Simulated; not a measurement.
# SiS2: relaxing cell and atoms at 20 GPa

The start is SiS2, a database structure at a slightly changed volume. Where does it settle when we relax cell and atoms at 20 GPa, and what is it like there?

Program: an electronic-structure code. Level of theory: DFT, r2SCAN, no spin polarisation, plane waves, PAW. These are calculated values, not measurements.

### 1 The structure

Symmetry: I-42d, No. 122, tetragonal system. The conventional cell has a = 5.350 Å, b = 5.350 Å, c = 8.606 Å, α = 90.00°, β = 90.00°, γ = 90.00°. S (site symmetry 2) is surrounded by 2 Si at 2.10 Å. Si (site symmetry -4) has 4 S at 2.10 Å as nearest neighbours.

As a file:

```
S Si
1.0
    -2.67511    2.67511    4.30288
     2.67511   -2.67511    4.30288
     2.67511    2.67511   -4.30288
S Si
4 2
Direct
  0.37500 0.35220 0.47720
  0.64780 0.12500 0.02280
  0.87500 0.89780 0.52280
  0.10220 0.62500 0.97720
  0.00000 0.00000 0.00000
  0.75000 0.25000 0.50000
```

It starts from an earlier solution of the starting cell (checkpoint.read).

### 2 The walk to rest

Input file input.yaml:

```yaml
crystal:
  lattice:
    - [-2.67510903, 2.67510903, 4.30287832]
    - [2.67510903, -2.67510903, 4.30287832]
    - [2.67510903, 2.67510903, -4.30287832]
  atoms:
    - { symbol: S, position: [0.375, 0.3522, 0.4772] }
    - { symbol: S, position: [0.6478, 0.125, 0.0228] }
    - { symbol: S, position: [0.875, 0.8978, 0.5228] }
    - { symbol: S, position: [0.1022, 0.625, 0.9772] }
    - { symbol: Si, position: [0.0, 0.0, 0.0] }
    - { symbol: Si, position: [0.75, 0.25, 0.5] }
  symmetry: { tolerance: 0.0003 }
kpoints:
  mp_grid: { grid: [7, 7, 7], shift: [0, 0, 0] }
magnetization:
  spin_polarized: false
scf:
  occupations: { method: fermi_dirac }
  lower_state_search: "off"
hamiltonian:
  pseudopotentials: { kind: paw }
  xc: r2scan
basis:
  ecutwfc: 500
  fft_grid_basis: typed
relax:
  max_steps: 60
  cell: { p_target: 20.0 }
output:
  forces: true
  stress: true
  eigenvalues: true
  bader: true
  populations: true
  elf: true
  write_potential: true
  volumetric_format: npy
  dos:
    e_range: [-12, 8]
    de: 0.05
    projected: { site_lists: { S: [S], Si: [Si] } }
checkpoint:
  read: saved_state
```

On the command line:

```console
dft run input.yaml --threads 2 --pin off --max-ram 3584MiB --backend cpu --events-out ev --progress --plain --runs-dir out
```

Log (excerpt; [...] marks lines left out):

```text
Warning: RAYON_NUM_THREADS=2 ignored (pool sized by the plan → 2); use --threads N
[...]
Pseudopotentials: kind: paw
Pseudopotential: S, paw, valence charge 6, recommended cutoff 500 eV (meta_gga), S.paw
Pseudopotential: Si, paw, valence charge 4, recommended cutoff 500 eV (meta_gga), Si.paw
Functional definition: r2SCAN
[...]
Crystal: 6 atoms, lattice volume = 123.169 Å³
Basis set: ecut = 500 eV, 3127 PW (Γ), exchange–correlation on 180×180×180 points (64 copies of the dense FFT grid, shifted against one another)
Bands: 22, of which v1, the nominal top of the filled ones, is band 16 counted from 1 (15 counted from 0)
Symmetry: 8 space group operations
Space group: I-42d (ITA 122), of the structure as read, at distance tolerance 1.5e-3 Å
k-points: 40 of 343 (time reversal used)
[...]
SCF iter   1: F=-4905.704591 eV  HF=-4905.704109 eV  |F-HF|=4.82e-4  |Δ(HF+E_count)|=         —  Δρ=4.93e-4  dr2=3.06e-5  dr2_τ=7.98e-5  ethr=1.28e-6  ⟨swp⟩=3.1  Hψ=8201  notcnv=0
[...]
relax step   1: F+E_penalty+E_count = -4905.70467682 eV  Δ(F+E_penalty+E_count) = +0.000e0 eV  max|allowed force component| = 4.736e-1 eV/Å  Δτ_max = 0.0000 Å  P = +5.321 GPa  Ω = 123.169 Å³  (4 SCF iters, dr2 threshold 1.00e-7 eV, accepted)
[...]
relax step   4: F+E_penalty+E_count = -4904.20405458 eV  Δ(F+E_penalty+E_count) = -4.027e-1 eV  max|allowed force component| = 6.692e-2 eV/Å  Δτ_max = 0.0072 Å  P = +20.462 GPa  Ω = 98.159 Å³  energy of the carried Pulay correction = +2.793e-3 eV  (5 SCF iters, dr2 threshold 6.00e-7 eV, accepted)
[...]
relax step   5: F+E_penalty+E_count = -4904.36558584 eV  Δ(F+E_penalty+E_count) = -1.615e-1 eV  max|allowed force component| = 1.063e-1 eV/Å  Δτ_max = 0.0224 Å  P = +18.285 GPa  Ω = 98.959 Å³  energy of the carried Pulay correction = +2.685e-3 eV  (5 SCF iters, dr2 threshold 6.00e-7 eV, accepted)
[...]
SCF iter   1: F=-4904.243549 eV  HF=-4904.228413 eV  |F-HF|=1.51e-2  |Δ(HF+E_count)|=         —  Δρ=4.96e-3  dr2=1.63e-2  dr2_τ=1.32e-2  ethr=4.73e-5  ⟨swp⟩=1.7  Hψ=6779  notcnv=0
[...]
```

### 3 More of the same log

Output, continued:

```text
SCF iter   2: F=-4904.246317 eV  HF=-4904.244947 eV  |F-HF|=1.37e-3  |Δ(HF+E_count)|=   1.65e-2  Δρ=2.44e-3  dr2=3.39e-3  dr2_τ=5.10e-5  ethr=4.73e-5  ⟨swp⟩=2.0  Hψ=1822  notcnv=0
SCF iter   3: F=-4904.246447 eV  HF=-4904.246807 eV  |F-HF|=3.60e-4  |Δ(HF+E_count)|=   1.86e-3  Δρ=6.53e-4  dr2=6.43e-4  dr2_τ=3.06e-5  ethr=1.06e-5  ⟨swp⟩=2.0  Hψ=1614  notcnv=0
SCF iter   4: F=-4904.246743 eV  HF=-4904.246729 eV  |F-HF|=1.36e-5  |Δ(HF+E_count)|=   7.81e-5  Δρ=2.30e-4  dr2=2.62e-5  dr2_τ=7.65e-7  ethr=2.01e-6  ⟨swp⟩=2.0  Hψ=1497  notcnv=0
SCF iter   5: F=-4904.246791 eV  HF=-4904.246791 eV  |F-HF|=2.97e-7  |Δ(HF+E_count)|=   6.19e-5  Δρ=4.15e-5  dr2=1.21e-6  dr2_τ=8.29e-8  ethr=8.18e-8  ⟨swp⟩=2.0  Hψ=1520  notcnv=0
SCF iter   6: F=-4904.246792 eV  HF=-4904.246792 eV  |F-HF|=3.20e-8  |Δ(HF+E_count)|=   6.40e-7  Δρ=6.33e-6  dr2=2.73e-8  dr2_τ=2.56e-9  ethr=1.87e-9  ⟨swp⟩=12.0  Hψ=7515  notcnv=0
SCF 6 converged in 6 iterations: F = -4904.246792 eV  dr2 = 2.73e-8
relax step   6: F+E_penalty+E_count = -4904.24679154 eV  Δ(F+E_penalty+E_count) = +1.188e-1 eV  max|allowed force component| = 6.338e-2 eV/Å  Δτ_max = 0.0210 Å  P = +19.983 GPa  Ω = 97.593 Å³  energy of the carried Pulay correction = +2.870e-3 eV  (6 SCF iters, dr2 threshold 6.00e-7 eV, accepted)
Crystal: 6 atoms, lattice volume = 97.329 Å³
iter 1 solved again at ethr=3.03e-7 eV; its pass at ethr=3.10e-3 eV (dr2=9.70e-5 eV) is discarded
SCF iter   1: F=-4904.214397 eV  HF=-4904.214065 eV  |F-HF|=3.32e-4  |Δ(HF+E_count)|=         —  Δρ=4.42e-4  dr2=1.18e-4  dr2_τ=4.68e-4  ethr=3.03e-7  ⟨swp⟩=3.4  Hψ=5806  notcnv=0
preconditioner: auto → none  [insulator: Δε(μ)=1.892 eV  Ē_g=11.339 eV  σ=0.100 eV  W_gap=1.00  n_scr=14 (ndim 8)  ℏωp=21.3 eV  f_vac=0.000  D(μ)=0.00/eV (n_scr^D=0)  ε∞_Penn≈4.5]
SCF iter   2: F=-4904.214436 eV  HF=-4904.214433 eV  |F-HF|=3.10e-6  |Δ(HF+E_count)|=   3.68e-4  Δρ=2.10e-4  dr2=2.16e-5  dr2_τ=6.98e-7  ethr=3.03e-7  ⟨swp⟩=2.0  Hψ=1520  notcnv=0
SCF iter   3: F=-4904.214436 eV  HF=-4904.214439 eV  |F-HF|=2.50e-6  |Δ(HF+E_count)|=   5.75e-6  Δρ=6.61e-5  dr2=4.85e-6  dr2_τ=2.64e-7  ethr=6.75e-8  ⟨swp⟩=2.6  Hψ=1439  notcnv=0
SCF iter   4: F=-4904.214438 eV  HF=-4904.214438 eV  |F-HF|=1.31e-8  |Δ(HF+E_count)|=   5.55e-7  Δρ=1.47e-5  dr2=1.27e-7  dr2_τ=3.61e-9  ethr=7.85e-10  ⟨swp⟩=9.0  Hψ=7422  notcnv=0
SCF 7 converged in 4 iterations: F = -4904.214438 eV  dr2 = 1.27e-7
relax step   7: F+E_penalty+E_count = -4904.21443835 eV  Δ(F+E_penalty+E_count) = +3.235e-2 eV  max|allowed force component| = 1.366e-2 eV/Å  Δτ_max = 0.0064 Å  P = +19.988 GPa  Ω = 97.329 Å³  energy of the carried Pulay correction = +2.906e-3 eV  (4 SCF iters, dr2 threshold 2.51e-7 eV, accepted)
Crystal: 6 atoms, lattice volume = 97.367 Å³
iter 1 solved again at ethr=1.29e-8 eV; its pass at ethr=3.10e-3 eV (dr2=4.12e-6 eV) is discarded
SCF iter   1: F=-4904.219242 eV  HF=-4904.219231 eV  |F-HF|=1.04e-5  |Δ(HF+E_count)|=         —  Δρ=7.83e-5  dr2=4.90e-6  dr2_τ=1.69e-5  ethr=1.29e-8  ⟨swp⟩=3.4  Hψ=5777  notcnv=0
preconditioner: auto → none  [insulator: Δε(μ)=1.896 eV  Ē_g=11.339 eV  σ=0.100 eV  W_gap=1.00  n_scr=14 (ndim 8)  ℏωp=21.3 eV  f_vac=0.000  D(μ)=0.00/eV (n_scr^D=0)  ε∞_Penn≈4.5]
SCF iter   2: F=-4904.219244 eV  HF=-4904.219244 eV  |F-HF|=7.90e-8  |Δ(HF+E_count)|=   1.26e-5  Δρ=3.49e-5  dr2=7.05e-7  dr2_τ=3.38e-8  ethr=1.29e-8  ⟨swp⟩=2.0  Hψ=1508  notcnv=0
SCF iter   3: F=-4904.219244 eV  HF=-4904.219244 eV  |F-HF|=2.19e-8  |Δ(HF+E_count)|=   1.91e-8  Δρ=1.72e-5  dr2=1.41e-7  dr2_τ=8.27e-9  ethr=2.20e-9  ⟨swp⟩=2.1  Hψ=1246  notcnv=0
SCF iter   4: F=-4904.219244 eV  HF=-4904.219244 eV  |F-HF|=1.41e-9  |Δ(HF+E_count)|=   4.22e-8  Δρ=2.13e-6  dr2=2.03e-9  dr2_τ=8.07e-11  ethr=3.65e-11  ⟨swp⟩=7.4  Hψ=6268  notcnv=0
SCF 8 converged in 4 iterations: F = -4904.219244 eV  dr2 = 2.03e-9
relax step   8: F+E_penalty+E_count = -4904.21924375 eV  Δ(F+E_penalty+E_count) = -4.805e-3 eV  max|allowed force component| = 3.822e-4 eV/Å  Δτ_max = 0.0012 Å  P = +20.002 GPa  Ω = 97.367 Å³  energy of the carried Pulay correction = +2.901e-3 eV  (4 SCF iters, dr2 threshold 1.17e-8 eV, accepted)
Initial wavefunctions: pseudopotential atomic-orbital guess (no wavefunctions were taken with the density)
iter 1 solved again at ethr=1.75e-6 eV; its pass at ethr=3.10e-3 eV (dr2=5.62e-4 eV) is discarded
SCF iter   1: F=-4904.216993 eV  HF=-4904.216968 eV  |F-HF|=2.52e-5  |Δ(HF+E_count)|=         —  Δρ=1.50e-4  dr2=1.44e-6  dr2_τ=7.32e-6  ethr=1.75e-6  ⟨swp⟩=3.4  Hψ=7902  notcnv=0
eigensolver tolerance schedule: the retry pair's looser diagonalisation over-reported the residual by 388.20 of it (diagonalisation noise at 0.28 of the residual, at the tolerance the schedule requests for it); recorded, not acted on — ethr = c·dr2/N_el stays at c = 1.0e-1
SCF iter   2: F=-4904.217017 eV  HF=-4904.217011 eV  |F-HF|=6.03e-6  |Δ(HF+E_count)|=   4.35e-5  Δρ=7.60e-5  dr2=3.76e-7  dr2_τ=9.38e-7  ethr=4.51e-9  ⟨swp⟩=2.3  Hψ=1503  notcnv=0
SCF iter   3: F=-4904.217017 eV  HF=-4904.217017 eV  |F-HF|=6.15e-8  |Δ(HF+E_count)|=   6.25e-6  Δρ=6.51e-6  dr2=9.07e-8  dr2_τ=3.74e-9  ethr=1.17e-9  ⟨swp⟩=2.0  Hψ=1520  notcnv=0
SCF iter   4: F=-4904.217017 eV  HF=-4904.217017 eV  |F-HF|=2.20e-9  |Δ(HF+E_count)|=   2.01e-8  Δρ=2.03e-6  dr2=2.51e-9  dr2_τ=2.87e-10  ethr=2.84e-10  ⟨swp⟩=2.1  Hψ=1296  notcnv=0
SCF iter   5: F=-4904.217017 eV  HF=-4904.217017 eV  |F-HF|=1.48e-10  |Δ(HF+E_count)|=   3.17e-9  Δρ=6.00e-7  dr2=3.97e-10  dr2_τ=5.10e-11  ethr=7.83e-12  ⟨swp⟩=2.0  Hψ=1520  notcnv=0
SCF iter   6: F=-4904.217017 eV  HF=-4904.217017 eV  |F-HF|=3.73e-11  |Δ(HF+E_count)|=  1.46e-11  Δρ=2.55e-7  dr2=1.05e-10  dr2_τ=5.59e-12  ethr=1.24e-12  ⟨swp⟩=2.0  Hψ=1512  notcnv=0
SCF iter   7: F=-4904.217017 eV  HF=-4904.217017 eV  |F-HF|=6.37e-12  |Δ(HF+E_count)|=  1.09e-11  Δρ=2.99e-8  dr2=7.23e-13  dr2_τ=6.44e-14  ethr=1.00e-12  ⟨swp⟩=6.8  Hψ=4298  notcnv=0
SCF 9 converged in 7 iterations: F = -4904.217017 eV  dr2 = 7.23e-13
relax step   9: F+E_penalty+E_count = -4904.21701730 eV  Δ(F+E_penalty+E_count) = +2.226e-3 eV  max|allowed force component| = 4.725e-4 eV/Å  Δτ_max = 0.0000 Å  P = +19.993 GPa  Ω = 97.367 Å³  stress off target by 1.11e-2 GPa  SCF on the basis re-selected at this cell (its energy is not comparable with the rows above)  (7 SCF iters)
basis re-selected at this cell: Δ(F+E_penalty+E_count) = +2.226e-3 eV, ΔP = -0.009 GPa vs the last step (what re-selecting the basis moved, of the pressure what is left beyond the Pulay correction that the steps carried, after the strain that the cell walked since its last selection, with what the two solves' SCF thresholds leave and, on support functions, any second-order correction that the steps lacked; it is no measure of the basis error at this ecutwfc). This SCF's stress stands 1.11e-2 GPa from its target on what of the cell is left free (relax.cell.stress_tol is 5.00e-2 GPa) and its largest allowed force component is 4.73e-4 eV/Å (relax.f_tol is 1.00e-2 eV/Å): within both
SCF converged after 7 iterations
Free energy (F): -4904.217017 eV
Harris-Foulkes:  -4904.217017 eV  (|F-HF|=6.37e-12)
Internal energy: -4904.217010 eV  (E = F + TS)
E sigma→0 (E₀):  -4904.217014 eV
Entropy (-TS):   -0.000007 eV (-0.001 meV/atom)
Fermi energy:    8.894439 eV
--- Per-component energies (eV) ---
  E_band       = 43.487056
  E_kinetic    = 531.351145
  E_local      = -407.604892  (includes V_loc(G=0)·N_el)
  E_nonlocal   = 163.907892
  E_hartree    = 124.979373
  E_xc         = -478.864911
  E_vxc        = -490.164160  (∫ρ·V_xc dr)
  E_paw        = -3477.742992  (= ΣΔE_a)
  E_vpaw       = -26.113912  (= ΣTr[D̂ρ^β])
  E_aug_tail   = 0.000012  (compensation charges beyond the density's cutoff)
  E_vtau       = 22.152215  (kinetic-family band-sum trace: ∫τ·v_τ [+ j·A + Jᵃ·Aᵃ] dr)
  E_ewald      = -1359.650704
  E_core_change = -0.591933  (= ΣΔE_core)
  E_smearing   = -0.000007  (= −TS)
  E_closure    = -0.000000  (closes the sum)
  Σ components = -4904.217017   (vs F -4904.217017, Δ=0.00e0)
--- Forces (eV/Å), atoms counted from 1 ---
  atom   1  S      0.00047251    -0.00000000     0.00000000
  atom   2  S     -0.00000000    -0.00047251     0.00000000
  atom   3  S     -0.00047251    -0.00000000     0.00000000
  atom   4  S     -0.00000000     0.00047251     0.00000000
  atom   5  Si    -0.00000000    -0.00000000    -0.00000000
  atom   6  Si    -0.00000000     0.00000000    -0.00000000
  max |Σ_I F_I| component: 6.38e-17 eV/Å
--- Stress (GPa, compression-positive) ---
       19.988925      -0.000000       0.000000
       -0.000000      19.988925      -0.000000
        0.000000      -0.000000      20.000301
  P = ⅓ Tr σ = 19.9927 GPa (199.927 kbar)
--- Band table (eV; the first three rows and the last of 40) ---
  k-point 0: bands = ["-8.9212", "-5.2580", "-5.2580", "-5.0983", "-1.5530", "1.5488", "2.2853", "2.2917", "2.2917", "2.6917", "3.5409", "5.2011", "5.2011", "7.6824", "7.6824", "7.7867", "9.6830", "10.9211", "13.2253", "13.3270", "13.3270", "13.6196"]
  k-point 1: bands = ["-8.7181", "-5.5274", "-5.4553", "-5.1089", "-1.3602", "0.8895", "1.7963", "2.5539", "2.9765", "3.2530", "3.8892", "4.9578", "5.4161", "6.7176", "7.3352", "7.6818", "10.2468", "12.0777", "13.0885", "13.2575", "13.2672", "14.3692"]
  k-point 2: bands = ["-8.1415", "-6.0516", "-5.8204", "-5.2819", "-1.1266", "0.0406", "1.7648", "2.3019", "3.5238", "4.1654", "4.6885", "5.0171", "5.6382", "6.2851", "6.7915", "7.6863", "10.9327", "12.8469", "13.0504", "13.1938", "13.7039", "14.3485"]
  k-point 39: bands = ["-7.4920", "-7.4582", "-5.6223", "-5.3384", "-0.0002", "0.3090", "2.8180", "3.0195", "3.4186", "3.8979", "4.9069", "5.3381", "5.4451", "6.1676", "6.6793", "7.1250", "10.0667", "10.3887", "10.8474", "11.0185", "13.0760", "13.1675"]
--- Relaxed structure (8 steps of the walk, 8 accepted, 1 SCFs on fresh bases) ---
  F+E_penalty+E_count = -4904.21701730 eV   max|allowed force component| = 4.725e-4 eV/Å   (the final SCF, on the basis selected at the relaxed cell)
  cell:  # Å, volume = 97.3671 Å³
    - [-2.330835937843243, 2.330835937843243, 4.480523922383388]
    - [2.330835937843243, -2.330835937843243, 4.480523922383388]
    - [2.330835937843243, 2.330835937843243, -4.480523922383388]
  atoms:
    - { symbol: S, position: [0.375, 0.4046127949436407, 0.5296127949436407] }
    - { symbol: S, position: [0.5953872050563593, 0.12500000000000006, -0.029612794943640663] }
    - { symbol: S, position: [0.8750000000000001, 0.8453872050563596, 0.47038720505635934] }
    - { symbol: S, position: [0.15461279494364066, 0.6250000000000001, 1.0296127949436409] }
    - { symbol: Si, position: [-2.7019513605532104e-19, -2.7019513605532335e-20, -2.9721464966085316e-19] }
    - { symbol: Si, position: [0.7500000000000001, 0.24999999999999997, 0.5000000000000001] }
--- Löwdin populations: 6 sites ---
  site symbol       q [e]
     0      S      6.2216
     1      S      6.2216
     2      S      6.2216
     3      S      6.2216
     4     Si      3.2680
     5     Si      3.2680
  spilling = 0.018046 (of n_electrons = 32.000000)
--- Bader charges: 6 sites ---
  site symbol  charge [e]  shift [e]
     0      S     -1.3886     0.0090
     1      S     -1.3886     0.0090
     2      S     -1.3886     0.0090
     3      S     -1.3886     0.0090
     4     Si      2.7772     0.0180
     5     Si      2.7772     0.0180
  estimated error of the sums over rays = 4.9e-4 e
```

Run time: 2.4 min. Hardware: 2 threads of Arm Neoverse V2, shared host; peak memory 0.75 GiB.

Step by step:

```
step  energy from step 1 (eV/cell)  largest force component (eV/Å)  pressure (GPa)  volume (Å³)
   1                        0.0000                          0.4736            5.32       123.17
   2                        0.7229                          0.4881           14.48       106.77
   3                        1.9033                          0.1732           24.48        95.45
   4                        1.5006                          0.0669           20.46        98.16
   5                        1.3391                          0.1063           18.28        98.96
   6                        1.4579                          0.0634           19.98        97.59
   7                        1.4902                          0.0137           19.99        97.33
   8                        1.4854                          0.0004           20.00        97.37
   9                        1.4877                          0.0005           19.99        97.37
```

Step 1 is the start. Step 9 repeats the geometry before on a plane-wave basis chosen anew for that cell, so the energy can jump there without any move; the table keeps such jumps.

| input's cell | before | after | change |
| --- | --- | --- | --- |
| a (Å) | 5.730 | 5.562 | -2.9 % |
| b (Å) | 5.730 | 5.562 | -2.9 % |
| c (Å) | 5.730 | 5.562 | -2.9 % |
| α (°) | 124.33 | 130.45 | +6.12° |
| β (°) | 124.33 | 130.45 | +6.12° |
| γ (°) | 82.65 | 72.68 | -9.96° |
| volume (Å³/atom) | 20.53 | 16.23 | -20.9 % |

The largest move, 0.24 Å, apart from the change of the cell, is shared by several atoms, S4 among them.

With a target pressure of 20 GPa the walk minimises the enthalpy, not the energy.

### 4 Density of states

Counts of states in windows (eV from the Fermi level; tetrahedra), total and projected:

```
 from    to  total   S s   S p  Si s  Si p
-10.0  -9.0   1.88  0.21  0.91  0.55  0.18
 -9.0  -8.0   1.41  0.21  0.75  0.23  0.21
 -8.0  -7.0   1.97  0.17  1.21  0.09  0.48
 -7.0  -6.0   2.62  0.12  1.79  0.05  0.62
 -6.0  -5.0   3.23  0.17  2.41  0.05  0.54
 -5.0  -4.0   3.10  0.19  2.40  0.03  0.41
 -4.0  -3.0   3.08  0.24  2.45  0.03  0.29
 -3.0  -2.0   3.24  0.16  2.79  0.02  0.17
 -2.0  -1.0   3.36  0.07  3.04  0.02  0.10
 -1.0   0.0   0.00  0.00  0.00  0.00  0.00
  0.0   1.0   0.00  0.00  0.00  0.00  0.00
  1.0   2.0   0.54  0.04  0.12  0.03  0.23
  2.0   3.0   2.20  0.12  0.57  0.24  0.76
  3.0   4.0   4.33  0.26  1.21  0.57  1.30
```

On the mesh the valence top lies at -1.11 eV and the conduction bottom at 0.79 eV on this scale.

### 5 Charges

By element, from the tables in the log (a charge is positive for electrons lost): Löwdin charges also hold the electrons that the projection spills.

```csv
element,atoms,Bader charge (e),Bader volume (Å³),Löwdin charge (e)
S,4,-1.39,22.0,-0.22
Si,2,+2.78,4.8,+0.73
```

The Löwdin projection spills 1.8 % of the electrons and depends on the orbitals chosen; where it disagrees with Bader's partition, neither is an observable.

### 6 Fields in real space

Maps in the plane spanned by a and b at height 0.970 along c (axes of the input's cell), one cell: a runs left to right (17 points from zero), b bottom to top (17 points), 73° apart. Inside the augmentation spheres the fields are the smooth ones.

Valence density. Ten steps from '0' (0.00 e/Å³) to '9' (1.27 e/Å³), finer at the low end (step k begins (100^(k/10) - 1)/99 of the way up):
```
45664334577887775
77764323455666677
88875322334444567
89986433334333467
99998643444433467
99899754445443468
99699864445544457
89999864344443457
78999764334433345
56777654444433234
44555555666543223
34433456888764333
44433357999986544
65543357998998766
77654457990899876
67754446899999875
36764345789999874
```

ELF. Ten even steps from '0' (0.00) to '9' (0.92):
```
21231001578888851
56531000024554444
99963000000111147
99987200000000147
88898610000000157
73179930011000158
84039960001100048
98459970000000037
88889960000000015
46778620010000001
01233102676310000
00000017999962000
11000038999986311
32100038842698632
34310027830089952
13431016883389961
31331004898889952
```

Atoms within 0.2 Å of the plane, in fractions of a and b: S at (0.60, 0.13), S at (0.15, 0.63), Si at (1.00, 1.00).

### 7 Outcome

| quantity | value |
| --- | --- |
| moves | 7 |
| largest move | 0.24 Å (S) |
| space group (0.01 Å), before / after | I-42d / I-42d |
| cell | a = 5.562 Å, b = 5.562 Å, c = 5.562 Å, α = 130.45°, β = 130.45°, γ = 72.68° |
| volume | 16.23 Å³/atom (-20.9 %) |
| pressure at the end | 19.99 GPa |
| gap (mesh) | 1.90 eV, direct |
| Bader charges | S -1.39, Si +2.78 e |

In words: The volume shrank by 20.9 %, and the largest move of an atom is 0.24 Å apart from the change of the cell. With 8 symmetry operations imposed, the end may be a saddle point towards distortions that break them. It is gapped: 1.90 eV, direct at the points sampled. A semilocal functional usually gives too small a gap. Si loses most charge (+2.78 e on average) and S gains most (-1.39 e).
